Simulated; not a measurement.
Ca2Si (Fm-3m) from a database of computed structures, relaxed with r2SCAN, was run in a PAW code under altered settings. All numbers are computed, without spin polarisation but where a row says otherwise.

```yaml
crystal:
  lattice:
    - [0.00000, 3.57971, 3.57971]
    - [3.57971, 0.00000, 3.57971]
    - [3.57971, 3.57971, 0.00000]
  atoms:
    - { symbol: Ca, position: [0.75000, 0.75000, 0.75000] }
    - { symbol: Ca, position: [0.25000, 0.25000, 0.25000] }
    - { symbol: Si, position: [0.00000, 0.00000, 0.00000] }
```

The base run's other keys:
```yaml
kpoints:
  mp_grid: { grid: [4, 4, 4] }
hamiltonian:
  xc: hse06
scf:
  occupations: { method: fixed }
  n_extra_bands: 4
```

It takes 15 iterations with 1807 plane waves at 420 eV and 8 k points, and leaves a mean stress of +0.19 GPa. The gap over this mesh is 1.030 eV. It ran on 4 threads of AMD EPYC 7R43 64-Core Processor (Zen 3), on a shared host.

Outcomes, with energy and stress as changes against the base:
```csv
setting,outcome,ΔF (meV/atom),Δ mean stress (GPa),gap on the mesh (eV),iterations,wall time
"PBE hybrid, exx coeff 0.05, omega 0.5 1/Å",converged,–,-0.1,0.584,12,7.6 s
"PBE hybrid, exx coeff 0.2, unscreened",converged,–,-0.1,1.454,15,8.2 s
"PBE hybrid, exx coeff 1.0, omega 0.5 1/Å",converged,–,+0.5,1.226,21,10 s
"PBE hybrid, exx coeff 1.5, omega 0.3 1/Å",refused,–,–,–,–,0.07 s
basis.ecutwfc: 600,converged,-0.2,0.0,1.030,15,17 s
```
A dash marks a value that wasn't obtained or can't be compared. Stress is positive in compression. The base took 8.5 s.

- PBE hybrid, exx coeff 0.05, omega 0.5 1/Å. That is 5 % exact exchange, screened with ω = 0.5 1/Å, against HSE06's 25 % screened at 0.208 1/Å. The mean stress moves by -0.1 GPa and the gap on the mesh by -0.445 eV (to 0.584). Totals of different functionals aren't comparable.
- PBE hybrid, exx coeff 0.2, unscreened. That is 20 % exact exchange, at all ranges, against HSE06's 25 % screened at 0.208 1/Å. The mean stress moves by -0.1 GPa and the gap on the mesh by +0.424 eV (to 1.454). Totals of different functionals aren't comparable.
- PBE hybrid, exx coeff 1.0, omega 0.5 1/Å. That is 100 % exact exchange, screened with ω = 0.5 1/Å, against HSE06's 25 % screened at 0.208 1/Å. The mean stress moves by +0.5 GPa and the gap on the mesh by +0.196 eV (to 1.226). Totals of different functionals aren't comparable.
- PBE hybrid, exx coeff 1.5, omega 0.3 1/Å. The program doesn't start. Error: invalid value for `hamiltonian.xc.exx.coeff`: must be finite and in (0, 1]; got 1.5

Within 1 meV an atom, 0.1 GPa and 0.005 eV of the base stay: basis.ecutwfc: 600.

The program warns that its thresholds are loose for a hybrid's stress.

The meshes of the hybrids are coarse, so their gaps aren't converged to the digits shown.
